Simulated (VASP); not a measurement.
Crystal: CaHI.

```
I Ca H
1.0
     4.07100    0.00000    0.00000
     0.00000    4.07100    0.00000
     0.00000    0.00000    8.94100
I Ca H
2 2 2
Direct
  0.50000 0.00000 0.32500
  0.00000 0.50000 0.67500
  0.50000 0.00000 0.84000
  0.00000 0.50000 0.16000
  0.50000 0.50000 0.00000
  0.00000 0.00000 0.00000
```

```yaml
Program: VASP 6.6.1
Task: relaxation of cell and atoms
Functional: LDA
Potentials_or_basis: VASP PAW LDA potentials, release 64 (I, Ca_sv, H)
Cutoff: 600 eV
k_mesh: 6 × 6 × 4
Occupations: gaussian, width 0.02 eV
Spin: no spin polarisation
```

At the start: pressure -4.1 GPa; volume 24.70 Å³/atom.

Question: How do energy, volume and symmetry change on relaxing?

Answer: Over 16 steps the energy falls by 70.0 meV/atom and the volume is 21.68 Å³/atom (-12.2 %); space group P4/nmm (No. 129, to 0.05 Å).

The path:
```csv
step,energy change (eV),largest force (eV/Å),pressure (GPa),volume (Å³)
1,0.0000,0.8233,-4.11,148.18
2,-0.2980,0.7035,-1.43,134.99
3,-0.3447,0.6240,0.53,128.42
4,-0.3909,0.3533,0.30,128.46
5,-0.4129,0.1387,0.05,128.49
6,-0.4131,0.1229,0.07,128.49
7,-0.4154,0.0960,0.01,128.72
8,-0.4178,0.0456,-0.15,129.43
9,-0.4179,0.0408,-0.13,129.34
10,-0.4185,0.0287,0.12,128.76
11,-0.4186,0.0291,0.11,128.78
12,-0.4191,0.0077,0.08,129.07
13,-0.4195,0.0359,0.02,129.64
14,-0.4195,0.0280,0.03,129.54
15,-0.4198,0.0107,-0.01,129.87
16,-0.4198,0.0019,-0.04,130.09
```

Final structure:
```
I Ca H
1.0
     3.93194    0.00000    0.00000
     0.00000    3.93194    0.00000
     0.00000    0.00000    8.41453
I Ca H
2 2 2
Direct
  0.50000 0.00000 0.32008
  0.00000 0.50000 0.67992
  0.50000 0.00000 0.86029
  0.00000 0.50000 0.13971
  0.50000 0.50000 0.00000
  0.00000 0.00000 0.00000
```

Caveat: the volume moved by -12 % from the deposited cell, more than functionals usually miss.

Timing: the LDA cell relaxation behind this (6 atoms in its input) needed 9.1 min on 2 MPI ranks of Intel Xeon Platinum 8488C (Sapphire Rapids). Command: `mpirun -np 2 vasp_std > vasp.out`. The host was shared, so the time is rough.
